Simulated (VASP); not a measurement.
# NaLi3H8N4 (I-4) in VASP: electric field gradients with r2SCAN

Aim: the electric field gradients of NaLi3H8N4 with r2SCAN.

Program: VASP 6.6.1. These are calculated values, not measurements. Logs are shortened: lines on timing, memory, paths and dates and some standing lists are left out, and cuts for length are marked.

**1. The crystal as given**

The structure is tetragonal, space group I-4 (No. 82). The conventional cell has a = 5.117 Å, b = 5.117 Å, c = 11.694 Å, α = 90.00°, β = 90.00°, γ = 90.00°. Around Na (site symmetry -4) lie 4 N at 2.53 Å and 8 H at 2.55 to 2.82 Å and 2 Li at 2.80 Å. Li (site symmetry -4) is surrounded by 4 N at 2.07 Å. Li (site symmetry 2) is surrounded by 4 N at 2.10 to 2.22 Å and 2 H at 2.24 Å. H (site symmetry 1) is surrounded by 1 N at 1.03 Å. H (site symmetry 1) is surrounded by 1 N at 1.03 Å. Around N (site symmetry 1) lie 2 H at 1.03 Å.

The cell comes from a database or a generator and needn't be the stable form of this composition.

**2. Electric field gradients, r2SCAN**

The input, POSCAR:

```
NaLi3H8N4
1.0
   -2.5584210000      2.5584210000      5.8470660000
    2.5584210000     -2.5584210000      5.8470660000
    2.5584210000      2.5584210000     -5.8470660000
Na Li H N
1 3 8 4
Direct
    0.2500000000      0.7500000000      0.5000000000
    0.0000000000      0.0000000000      0.0000000000
    0.0101810000      0.5101810000      0.5000000000
    0.4898190000      0.9898190000      0.5000000000
    0.5210110000      0.7758520000      0.0807200000
    0.2241480000      0.3048680000      0.7451590000
    0.5597090000      0.4789890000      0.2548410000
    0.6951320000      0.4402910000      0.9192800000
    0.4104760000      0.0599930000      0.1345720000
    0.9400070000      0.0745790000      0.3504830000
    0.7240960000      0.5895240000      0.6495170000
    0.9254210000      0.2759040000      0.8654280000
    0.3376590000      0.8642620000      0.0018640000
    0.1357380000      0.1376020000      0.4733970000
    0.6642050000      0.6623410000      0.5266030000
    0.8623980000      0.3357950000      0.9981360000
```

The input, INCAR.step1:

```
SYSTEM = NaLi3H8N4
PREC = Accurate
ENCUT = 520
ISMEAR = -1
SIGMA = 0.02
LREAL = Auto
LASPH = .TRUE.
NELM = 100
NBANDS = 36
GGA = PE
ALGO = Normal
EDIFF = 1E-4
LWAVE = .TRUE.
LCHARG = .FALSE.
```

The input, INCAR.step2:

```
SYSTEM = NaLi3H8N4
PREC = Accurate
ENCUT = 520
EDIFF = 1E-8
ISMEAR = -1
SIGMA = 0.02
LREAL = Auto
LASPH = .TRUE.
NELM = 100
ALGO = Normal
ISIF = 2
LWAVE = .FALSE.
LCHARG = .FALSE.
METAGGA = R2SCAN
LMIXTAU = .TRUE.
LEFG = .TRUE.
NBANDS = 36
ISTART = 1
```

The input, KPOINTS:

```
Automatic mesh
0
G
  8 8 8
  0 0 0
```

Potentials or basis: VASP PAW PBE potentials, release 64 (Na_pv, Li_sv, H, N).

The run is started by

```bash
$ cat potpaw_PBE.64/Na_pv/POTCAR potpaw_PBE.64/Li_sv/POTCAR potpaw_PBE.64/H/POTCAR potpaw_PBE.64/N/POTCAR > POTCAR
$ cp INCAR.step1 INCAR
$ mpirun -np 1 vasp_std > vasp.out
$ cp INCAR.step2 INCAR
$ mpirun -np 1 vasp_std > vasp.out
```

OUTCAR:

```text
SYSTEM = NaLi3H8N4
   PREC = Accurate
   ENCUT = 520
   EDIFF = 1E-8
   ISMEAR = -1
   LREAL = Auto
   LASPH = .TRUE.
   NELM = 100
   ISIF = 2
   METAGGA = R2SCAN
   ISTART = 1

 ion  position               nearest neighbor table
   1  0.250  0.750  0.500-
   2  0.000  0.000  0.000-  16 2.07  14 2.07  15 2.07  13 2.07   3 2.56   4 2.56   3 2.56   4 2.56

   3  0.010  0.510  0.500-  16 2.10  13 2.10   2 2.56   2 2.56
   4  0.490  0.990  0.500-  14 2.10  15 2.10   2 2.56   2 2.56
   5  0.521  0.776  0.081-  13 1.03
   6  0.224  0.305  0.745-  14 1.03
   7  0.560  0.479  0.255-  15 1.03
   8  0.695  0.440  0.919-  16 1.03
   9  0.410  0.060  0.135-  13 1.03
  10  0.940  0.075  0.350-  14 1.03
  11  0.724  0.590  0.650-  15 1.03
  12  0.925  0.276  0.865-  16 1.03
  13  0.338  0.864  0.002-   5 1.03   9 1.03   2 2.07   3 2.10
  14  0.136  0.138  0.473-   6 1.03  10 1.03   2 2.07   4 2.10
  15  0.664  0.662  0.527-   7 1.03  11 1.03   2 2.07   4 2.10
  16  0.862  0.336  0.998-   8 1.03  12 1.03   2 2.07   3 2.10

  LATTYP: Found a body centered tetragonal cell.
 ALAT       =     5.1168420000
 C/A-ratio  =     2.2854197960

  Lattice vectors:

 A1 = (  -2.5584210000,   2.5584210000,   5.8470660000)
 A2 = (   2.5584210000,  -2.5584210000,   5.8470660000)
 A3 = (   2.5584210000,   2.5584210000,  -5.8470660000)

Analysis of symmetry for initial positions (statically):
=====================================================================
 Subroutine PRICEL returns:
 Original cell was already a primitive cell.

 Routine SETGRP: Setting up the symmetry group for a
 body centered tetragonal supercell.

 Subroutine GETGRP returns: Found  4 space group operations
 (whereof  4 operations were pure point group operations)
 out of a pool of 16 trial point group operations.

The static configuration has the point symmetry S_4 .

Analysis of symmetry for dynamics (positions and initial velocities):
=====================================================================
 Subroutine PRICEL returns:
 Original cell was already a primitive cell.

[... 1080 lines left out ...]

 [bands above 34 left out]

------------------------ aborting loop because EDIFF is reached ----------------------------------------

  FORCE on cell =-STRESS in cart. coord.  units (eV):
  Direction    XX          YY          ZZ          XY          YZ          ZX
  --------------------------------------------------------------------------------------
  -------------------------------------------------------------------------------------
  Total       -2.1790050     -2.1790050     -2.0883927     -0.0000043      0.0000000      0.0000000
  in kB      -22.8048283    -22.8048283    -21.8565062     -0.0000446      0.0000000      0.0000000
  external PRESSURE =     -22.4887210 kB  Pullay stress =       0.0000000 kB

 VOLUME and BASIS-vectors are now :
 -----------------------------------------------------------------------------
  energy-cutoff  :      520.00
  volume of cell :      153.09
      direct lattice vectors                 reciprocal lattice vectors
    -2.558421000  2.558421000  5.847066000     0.000000000  0.195433042  0.085512974
     2.558421000 -2.558421000  5.847066000     0.195433042  0.000000000  0.085512974
     2.558421000  2.558421000 -5.847066000     0.195433042  0.195433042  0.000000000

 POSITION                                       TOTAL-FORCE (eV/Angst)
 -----------------------------------------------------------------------------------
      2.55842      0.00000      2.92353        -0.000000      0.000000      0.000000
      0.00000      0.00000      0.00000        -0.000000      0.000000      0.000000
      2.55842      0.00000      0.11906        -0.000000      0.000000      0.019435
      2.55842      0.00000      5.72801        -0.000000      0.000000     -0.019435
      0.85851     -0.44547      7.11087         0.143622     -0.194833      0.002555
      2.11295      1.69991     -1.26380        -0.194833     -0.143622     -0.002555
[... 8 lines left out ...]
      1.34250      1.35204      4.67732        -0.133343     -0.004767     -0.079149
      1.20638      3.90092      1.16975         0.004767     -0.133343      0.079149
 -----------------------------------------------------------------------------------
    total drift:                               -0.000003     -0.000001     -0.000012

  FREE ENERGIE OF THE ION-ELECTRON SYSTEM (eV)
  ---------------------------------------------------
  free  energy   TOTEN  =       -83.6218754460 eV

  energy  without entropy=      -83.6218754460  energy(sigma->0) =      -83.62187545

 Electric field gradients (V/A^2)
---------------------------------------------------------------------
 ion       V_xx      V_yy      V_zz      V_xy      V_xz      V_yz
---------------------------------------------------------------------
   1       7.755     7.755   -15.509    -0.004    -0.003    -0.003
   2      -0.559    -0.559     1.117     0.003     0.001     0.001
   3      -0.609     0.601     0.009    -0.175     0.001     0.001
   4       0.601    -0.609     0.009     0.180     0.001     0.001
   5      -5.162    22.804   -17.642   -24.226    -0.380     4.255
   6      22.803    -5.162   -17.642    24.226    -4.255    -0.380
[... 8 lines left out ...]
  15       7.901    -2.575    -5.326    49.317     5.361   -51.132
  16      -2.575     7.901    -5.327   -49.316   -51.132    -5.361
---------------------------------------------------------------------

 Electric field gradients after diagonalization (V/A^2)
 (convention: |V_zz| > |V_xx| > |V_yy|)
----------------------------------------------------------------------
 ion       V_xx      V_yy      V_zz     asymmetry (V_yy - V_xx)/ V_zz
----------------------------------------------------------------------
   1       7.759     7.750   -15.509       0.001
   2      -0.561    -0.556     1.117       0.005
   3       0.626     0.009    -0.634       0.973
   4       0.627     0.009    -0.636       0.973
   5     -20.431   -16.636    37.068       0.102
   6     -20.431   -16.636    37.067       0.102
[... 8 lines left out ...]
  15      67.937     6.806   -74.743       0.818
  16      67.936     6.806   -74.742       0.818
----------------------------------------------------------------------

           NMR quadrupolar parameters

 Cq : quadrupolar parameter    Cq=e*Q*V_zz/h
 eta: asymmetry parameters     (V_yy - V_xx)/ V_zz
 Q  : nuclear electric quadrupole moment in mb (millibarn)
----------------------------------------------------------------------
 ion       Cq(MHz)       eta       Q (mb)
----------------------------------------------------------------------
   1      -0.038       0.001       1.000
   2       0.003       0.005       1.000
   3      -0.002       0.973       1.000
   4      -0.002       0.973       1.000
   5       0.090       0.102       1.000
   6       0.090       0.102       1.000
[... 8 lines left out ...]
  15      -0.181       0.818       1.000
  16      -0.181       0.818       1.000
----------------------------------------------------------------------
```

OSZICAR.step1:

```text
N       E                     dE             d eps       ncg     rms          rms(c)
DAV:   1     0.319975541011E+03    0.31998E+03   -0.19307E+04  5616   0.121E+03
DAV:   2    -0.445101764807E+02   -0.36449E+03   -0.34107E+03  6540   0.316E+02
DAV:   3    -0.855723329557E+02   -0.41062E+02   -0.40708E+02  8272   0.105E+02
DAV:   4    -0.884951815435E+02   -0.29228E+01   -0.29017E+01  9896   0.265E+01
DAV:   5    -0.887568915576E+02   -0.26171E+00   -0.26158E+00  8512   0.491E+00    0.183E+01
DAV:   6    -0.757888405802E+02    0.12968E+02   -0.34877E+01  7064   0.256E+01    0.708E+00
DAV:   7    -0.754597503760E+02    0.32909E+00   -0.30119E+00  7872   0.716E+00    0.529E+00
DAV:   8    -0.751932084227E+02    0.26654E+00   -0.11193E+00  7180   0.511E+00    0.191E+00
DAV:   9    -0.751384541444E+02    0.54754E-01   -0.18359E-01  7688   0.195E+00    0.771E-01
DAV:  10    -0.751461234582E+02   -0.76693E-02   -0.19261E-02  6416   0.653E-01    0.119E-01
DAV:  11    -0.751477955403E+02   -0.16721E-02   -0.35090E-03  6688   0.254E-01    0.952E-02
DAV:  12    -0.751480388437E+02   -0.24330E-03   -0.36871E-04  6504   0.932E-02    0.684E-02
DAV:  13    -0.751480522647E+02   -0.13421E-04   -0.94291E-05  5488   0.517E-02
   1 F= -.75148052E+02 E0= -.75148052E+02  d E =-.258077E-12
```

Wall time 70 min (1 thread of Intel Xeon Platinum 8559C (Emerald Rapids), shared host); peak memory 0.57 GiB.

Results:

| Property | Result |
| --- | --- |
| Free energy | -83.6219 eV |
| Largest force | 0.242 eV/Å |
| Band gap on the k mesh | 3.05 eV, indirect (least direct gap 3.18 eV) |

Forces on the atoms (eV/Å):
```
Na   0.000  0.000  0.000
Li   0.000  0.000  0.000
Li   0.000  0.000  0.019
Li   0.000  0.000 -0.019
H    0.144 -0.195  0.003
H   -0.195 -0.144 -0.003
H    0.195  0.144 -0.003
H   -0.144  0.195  0.003
H   -0.094  0.031 -0.131
H    0.031  0.094  0.131
H   -0.031 -0.094  0.131
H    0.094 -0.031 -0.131
N   -0.005  0.133  0.079
N    0.133  0.005 -0.079
N   -0.133 -0.005 -0.079
N    0.005 -0.133  0.079
```

Levels at points of the mesh, in eV from the valence-band top:
```csv
k point,band 20,band 21,band 22,band 23,band 24,band 25
"(0.00, 0.00, 0.00)",-0.42,-0.13,-0.13,3.05,5.30,6.68
"(0.50, 0.00, 0.00)",-0.47,-0.45,-0.26,4.64,5.34,6.92
"(0.50, 0.50, 0.00)",-0.62,-0.03,0.00,5.44,5.92,5.92
"(0.50, 0.50, 0.50)",-0.69,-0.12,-0.12,4.11,5.25,5.77
```

Electric field gradients, principal values (V/Å²):
```csv
atom,Vxx,Vyy,Vzz
1 Na,7.750,7.759,-15.509
2 Li,-0.556,-0.561,1.117
3 Li,0.009,0.626,-0.634
4 Li,0.009,0.627,-0.636
5 H,-16.636,-20.431,37.068
6 H,-16.636,-20.431,37.067
7 H,-16.637,-20.431,37.068
8 H,-16.637,-20.431,37.067
9 H,-16.424,-20.386,36.810
10 H,-16.424,-20.386,36.810
11 H,-16.424,-20.386,36.810
12 H,-16.424,-20.386,36.810
13 N,6.806,67.936,-74.743
14 N,6.806,67.936,-74.743
15 N,6.806,67.937,-74.743
16 N,6.806,67.936,-74.742
```

Caveat: the cutoff is under 1.25 times the usual one of these potentials, so pressure, stress and relaxed cells hold a basis-set (Pulay) error; the PAW data sets were made with another functional, which shifts forces and pressure a little.
